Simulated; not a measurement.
## Notes on Ca₃BN₃

```
CELL_PARAMETERS angstrom
3.56727 0.00000 0.00000
0.00000 3.56727 0.00000
0.00000 0.00000 8.25495
ATOMIC_POSITIONS crystal
N 0.00000 0.00000 0.33540
N 0.00000 0.00000 0.66460
Ca 0.50000 0.50000 0.27780
Ca 0.50000 0.50000 0.72220
N 0.50000 0.50000 0.00000
Ca 0.00000 0.00000 0.00000
B 0.00000 0.00000 0.50000
```

Method: r2SCAN, no spin polarisation; PAW, plane waves to 500 eV, 7×7×3 Γ-centred mesh, fermi-dirac occupations (width 0.1 eV), atoms fixed.

- Formation energy: -1.26 eV an atom against the elements' usual phases (free molecules for gases, crystals otherwise, with no correction for O₂ or N₂), so it is bound against them; other compounds may still compete. Relaxing would lower it.
- Charges: Bader charges in e: Ca +1.46, B +2.06, N -2.22 to -2.00. In the mean B gives up most and N takes most.
- Forces: The largest is on N1 (and as large on other atoms): 0.54 eV/Å, components (0.00, 0.00, 0.54). It makes 0° with the line to a nearest neighbour, B7 at 1.36 Å, pointing towards it.
- Electronic structure: The gap is 0.71 eV, indirect (the least direct gap found is 0.72 eV).
- Stress: The pressure is -3.1 GPa (compression positive), so with the atoms held at these fractions the cell would first shrink. The principal stresses -5.6, -1.9, -1.9 GPa differ, so its shape would change too.

Origin: a database entry at a rescaled volume.

Timing: the run behind this (7 atoms in its input) took 68 s of wall time on one thread (processor not recorded). The program was a development build.
